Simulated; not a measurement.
**Cl-35 nuclear quadrupole resonance in GaHCl₂**

Cell: a Materials Project structure (computed, not necessarily an observed phase), atoms as given.

```
Ga H Cl
1.0
     3.17558   -6.00595    0.00000
     3.17558    6.00595    0.00000
    -0.33676    0.00000   10.02606
Ga H Cl
4 4 8
Direct
  0.06278 0.32697 0.07699
  0.67303 0.93722 0.42301
  0.93722 0.67303 0.92301
  0.32697 0.06278 0.57699
  0.30929 0.42186 0.13535
  0.57814 0.69071 0.36465
  0.69071 0.57814 0.86465
  0.42186 0.30929 0.63535
  0.74599 0.96836 0.08473
  0.03164 0.25401 0.41527
  0.25401 0.03164 0.91527
  0.96836 0.74599 0.58473
  0.07325 0.43824 0.85768
  0.56176 0.92675 0.64232
  0.92675 0.56176 0.14232
  0.43824 0.07325 0.35768
```

Atoms are numbered from 1 in the order listed; like atoms form one site, named after its first atom.

The numbers come from a DFT calculation (r2SCAN, plane waves and PAW (field gradients read without the response of the frozen cores, which leaves them typically 4 to 6 % off), scalar-relativistic, 500 eV cutoff, Γ-centred 5×5×3 k-points, Fermi–Dirac smearing 0.02 eV).

Cl-35: I = 3/2, Q = -81.12 mb (year-2017 value). Static lattice, zero field.

Sites with a gradient: Cl9 (atoms 9, 10, 11, 12; 1 Ga at 2.16 Å); Cl13 (atoms 13, 14, 15, 16; 2 Ga at 2.33–2.34 Å, angle 90°).

(1) The simulated spectrum has lines at 13.7, 17.2 MHz. Sort them into the sets that belong together, and say which site each set most likely comes from.

Results:

(1) For I = 3/2 there is one line, ν = (|C_Q|/2)(1 + η²/3)^½. Cl9: 17.2 MHz (|C_Q| = 34.3 MHz, η = 0.15). Cl13: 13.7 MHz (|C_Q| = 26.8 MHz, η = 0.38).

The sites follow from the calculation. At Cl13 V_zz stands upright on the plane of its two bonds (within 1°). At Cl9 V_zz points along its bond to Ga (within 1°). Like point charges on the first shell alone (each adding as 1/d³) would give the same order.

Cost: the run behind this (16 atoms in its input) needed 51 s of wall time on one thread of AMD EPYC 9R14 (Zen 4), with a peak memory of 1.6 GiB. The command was `dft run input.yaml --threads 1 --pin off --max-ram 3072MiB --backend cpu --events-out ev --progress --plain --runs-dir out`. The host was shared, and the program was a development build.
